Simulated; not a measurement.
Crystal: SiO2.

```
CELL_PARAMETERS angstrom
-2.47729 2.47729 3.65567
2.47729 -2.47729 3.65567
2.47729 2.47729 -3.65567
ATOMIC_POSITIONS crystal
Si 0.75000 0.25000 0.50000
Si 0.00000 0.00000 0.00000
O 0.87500 0.02821 0.65321
O 0.77821 0.12500 0.15321
O 0.97179 0.62500 0.84679
O 0.37500 0.22179 0.34679
```

The cell comes from a database or a generator and needn't be the stable form of this composition.

| Property | Result |
| --- | --- |
| Program | unnamed code |
| Task | relaxation of cell and atoms |
| Functional | PBE |
| Potentials or basis | built-in PAW |
| Cutoff | 420 eV (not typed: the program's choice for these potentials) |
| k mesh | 8 × 8 × 8 |
| Occupations | fermi-dirac, width 0.05 eV |
| Spin | no spin polarisation |

At the start: volume 14.96 Å³/atom.

Where does the relaxation end?

It ends after 8 steps and the volume is 15.52 Å³/atom (+3.8 %); space group I-42d (No. 122, to 0.05 Å).

Step by step:
| step | energy change (eV) | largest force (eV/Å) | volume (Å³) |
| --- | --- | --- | --- |
| 1 | 0.0000 | 0.2707 | 89.74 |
| 2 | -0.0197 | 0.1370 | 90.97 |
| 3 | -0.0244 | 0.0006 | 92.33 |
| 4 | -0.0242 | 0.0037 | 92.39 |
| 5 | -0.0343 | 0.0036 | 92.39 |
| 6 | -0.0334 | 0.0090 | 92.80 |
| 7 | -0.0326 | 0.0028 | 93.12 |
| 8 | -0.0349 | 0.0028 | 93.12 |

Final structure:
```cif
data_structure
_symmetry_space_group_name_H-M 'P 1'
_symmetry_Int_Tables_number 1
_cell_length_a 5.1203
_cell_length_b 5.1203
_cell_length_c 5.1203
_cell_angle_alpha 121.213
_cell_angle_beta 121.213
_cell_angle_gamma 87.911
_cell_volume 93.12
loop_
_atom_site_label
_atom_site_type_symbol
_atom_site_fract_x
_atom_site_fract_y
_atom_site_fract_z
_atom_site_occupancy
Si1 Si 0.75000 0.25000 0.50000 1
Si2 Si 0.00000 0.00000 0.00000 1
O1 O 0.87500 0.03251 0.65751 1
O2 O 0.78251 0.12500 0.15751 1
O3 O 0.96749 0.62500 0.84249 1
O4 O 0.37500 0.21749 0.34249 1
```

Caveat: the plane-wave basis is chosen anew once the cell has moved, so the energies of steps on either side of that aren't comparable; the pressure holds a Pulay correction of +0.5 GPa for the finite cutoff.

Time and hardware: a run of the PBE cell relaxation behind this (6 atoms in its input) needed 54 s of wall time on 2 threads of Arm Neoverse V1, with a peak memory of 0.4 GiB. Launch command: `dft run input.yaml --threads 2 --pin off --max-ram 5632MiB --backend cpu --events-out ev --progress --plain --runs-dir out`. The host was shared, and the program was a development build.
